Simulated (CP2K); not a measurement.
The system is CuO.

```xyz
4
Lattice="2.8831 0.0000 0.0000 0.8071 2.7845 0.0000 -0.4133 -0.4048 5.1454" Properties=species:S:1:pos:R:3 pbc="T T T"
Cu    0.4032    1.3111    0.3110
Cu    1.2860    0.2371    2.4396
O     1.7711    0.7175    1.3581
O     1.4550    1.3039    3.6096
```

The cell isn't the ideal one: all atoms moved at random, sigma 0.25 Å a component, cell strained at random, sigma 0.03.

Base run:

| Quantity | Value |
| --- | --- |
| Program | CP2K 2026.2 |
| Functional | PBE |
| Potentials or basis | POTENTIAL_UZH Cu GTH-PBE-q11, O GTH-PBE-q6; TZVP-MOLOPT-PBE-GTH basis |
| Density cutoff | 8163 eV |
| k mesh | 10 × 10 × 5 |
| Occupations | fermi-dirac, width 0.05 eV |
| Spin | no spin polarisation |

Its results: band gap on the k mesh none (metal or under the smearing width); pressure 102.0 GPa; largest force 43.099 eV/Å.

Task: The run is repeated on the same cell with these changes: functional from PBE to PBEsol; ngrids from 5 to 4. What comes out?

Result: Band gap on the k mesh none (metal or under the smearing width); pressure 94.8 GPa; largest force 42.610 eV/Å.

Caveats: the cell as given lies far from equilibrium; so large a pressure means that the cell lies far from this level's equilibrium, or that cutoff or potentials fall short; the basis of atomic orbitals isn't converged, which shifts pressures, moduli and gaps; the run has no spin polarisation; semilocal functionals often make such compounds metallic where correlation or magnetic order opens a gap, which also shifts bond lengths; forces of over 1 eV/Å show positions far from the minimum, so gaps and moduli don't describe the material at rest (some runs); the potentials were made for another functional, which shifts forces and pressure (some runs).

Wall-clock times with 4 atoms in the input: PBEsol band structure, 3.2 min; PBE single point, 3.3 min. They ran on 2 MPI ranks of Arm Neoverse V1. Launch command of the longer: `OMP_NUM_THREADS=1 mpirun -n 2 cp2k.psmp -i cuo_scf.inp -o cuo_scf.out`. The times give a sense of scale, and aren't a controlled comparison. The hosts were shared with other jobs.
